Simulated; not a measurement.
Here is a calculation.

Contents of input.yaml:

```yaml
crystal:
  lattice:
    - [0.0, 2.92585, 2.92585]
    - [2.92585, 0.0, 2.92585]
    - [2.92585, 2.92585, 0.0]
  atoms:
    - { symbol: Hg, position: [0.0, 0.0, 0.0] }
    - { symbol: S, position: [0.75, 0.75, 0.75] }
kpoints:
  mp_grid: { grid: [8, 8, 8] }
scf:
  occupations: { method: gaussian, width: 0.019 }
hamiltonian:
  xc: pbe
  pseudopotentials: { kind: all_electron, lapw: { basis_error: 0.001 } }
output:
  forces: true
  stress: true
  eigenvalues: true
```

Potentials or basis: all-electron LAPW, scalar-relativistic.

Launch:

```bash
$ dft run input.yaml --threads 1 --pin off --max-ram 3072MiB --backend cpu --events-out ev --progress --plain --runs-dir out
```

Task: What does it give for the band gap on the k mesh?

Result: None (metal or under the smearing width).

Task: What does it give for the pressure?

Result: 4.3 GPa.

Spin-orbit coupling is left out, which matters for the levels of Hg.

The PBE single point behind this (2 atoms in its input) needed 17 s on one thread of Arm Neoverse V1, with a peak memory of 0.29 GiB. The host was shared, and the program was a development build.
